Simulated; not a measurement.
## ZnSiP2 under changes of volume

One of the cells (18.876 Å³/atom); the others are scaled copies at fixed shape and fractional positions:

```
Zn P Si
1.0
    -2.68670    2.68670    5.23003
     2.68670   -2.68670    5.23003
     2.68670    2.68670   -5.23003
Zn P Si
2 4 2
Cartesian
  0.0000 2.6867 2.6150
  0.0000 0.0000 0.0000
  1.3434 -1.2504 3.9225
  1.3434 3.9371 -1.3075
  1.2504 1.3434 6.5375
  1.4363 1.3434 1.3075
  2.6867 0.0000 2.6150
  0.0000 0.0000 5.2300
```

The cell is a database's computed one.

- Program: an electronic-structure code
- Functional: PBEsol
- Potentials or basis: all-electron LAPW, scalar-relativistic
- Cutoff: 280 eV (chosen from the basis error)
- Basis error allowed: 0.001 eV/atom
- k mesh: 7 × 7 × 7
- Occupations: fermi-dirac, width 0.05 eV
- Spin: no spin polarisation

```tsv
volume (Å³/atom)	energy over the lowest point (meV/atom)	pressure (GPa)	gap on the mesh (eV)	largest force (eV/Å)
17.744	16.46	5.7	1.06	0.325
18.121	5.84	3.3	1.11	0.266
18.499	0.53	1.2	1.15	0.212
18.876	0.00	-0.7	1.20	0.161
19.254	3.74	-2.4	1.23	0.115
19.631	11.32	-4.0	1.27	0.072
20.009	?	?	?	?
```

Q: What does the run at 20.009 Å³/atom give?

A: Energy over the lowest point 22.32 meV/atom; pressure -5.3 GPa; gap on the mesh 1.31 eV; largest force 0.033 eV/Å.

Worked out: A Birch-Murnaghan fit of order 3 (a polynomial in V^(-2/3)) to the other rows has its minimum at 18.73 Å³/atom with B0 = V·E''(V) = 94 GPa and B' = 4.4 at fixed shape and positions, which overstates the stiffness. It gives 22.36 meV/atom at 20.009 Å³/atom, against the run's 22.32, and -dE/dV = -5.4 GPa, against -5.3. A straight line through the other rows of the gap, of slope 2.07 eV per unit of ln V (its deformation potential), extrapolates to 1.31 eV, against the run's 1.31.

Energies are extrapolated to zero smearing.

Caveats: an odd mesh through Γ misses points on the zone boundary, where band edges often lie.

Cost: 7 timed runs behind this (PBEsol single point; inputs of 8 atoms) took 58 to 67 s of wall time each (median 61 s), on 4 threads of Intel Xeon Platinum 8375C (Ice Lake). Launch command: `dft run input.yaml --threads 4 --pin off --max-ram 12288MiB --backend cpu --events-out ev --progress --plain --runs-dir out`. The hosts were shared, so the times are rough. The program was a development build.
